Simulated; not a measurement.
**W₂B: pressure against volume**

W₂B, I4/mcm, a = 5.560 Å, c = 4.761 Å. The structure is a COD entry; whether it is the stable form wasn't checked. The program: r2SCAN, PAW, 500 eV, Γ-centred 10×10×10 mesh on 6 atoms, Gaussian smearing 0.10 eV; no spin polarisation. Shape and atoms are relaxed at each volume; pressure is positive in compression.

```
V (Å³/atom) P (GPa)
     10.791        ?
     11.159    39.59
     11.527    24.29
     11.895    11.20
     12.263    -0.02
     12.631    -9.65
     12.998   -17.91
     13.489   -27.09
```

Task: Take V0 = 12.263 Å³/atom, count pressures from its P0 = -0.02 GPa, fit the third-order Birch–Murnaghan form to the other rows, and predict the missing pressure.

Result: With the Eulerian strain f = ½[(V0/V)^(2/3) − 1] and y = (P − P0)/[3f(1 + 2f)^(5/2)], the form is the line y = B0 + 1.5 B0 (B0′ − 4) f. Rows (f, y): 0.03246, 347.6; 0.02106, 347.1; 0.01026, 346.5; -0.00976, 345.5; -0.01903, 345.3; -0.03077, 343.7. Means f = 0.0007033, y = 345.95; Σ(Δf)² = 0.003004, ΣΔfΔy = 0.1694; the slope is their ratio. y = 345.9 + 56.40 f GPa, so B0 = 345.9 GPa and B0′ = 4 + 2 × (56.40)/(3 × 345.9) = 4.11. At V = 10.791, f = 0.04449, y = 348.41 and P = 57.53 GPa. The run gave 57.40 GPa, so the fit is 0.13 GPa too high, a small miss on the scale of the series.

Spin–orbit coupling is left out, which can shift energies with elements as heavy as these.

Wall times with 6 atoms in the input, where recorded: r2SCAN fixed-volume relaxation (7 runs), 2.3 to 2.7 min each; r2SCAN cell relaxation, 3.2 min. They ran on one thread of Arm Neoverse V1. Launch command: `dft run input.yaml --threads 1 --pin off --max-ram 2560MiB --backend cpu --events-out ev --progress --plain --runs-dir out`. The times give a sense of scale, and aren't a controlled comparison. The hosts were shared, and the program was a development build.
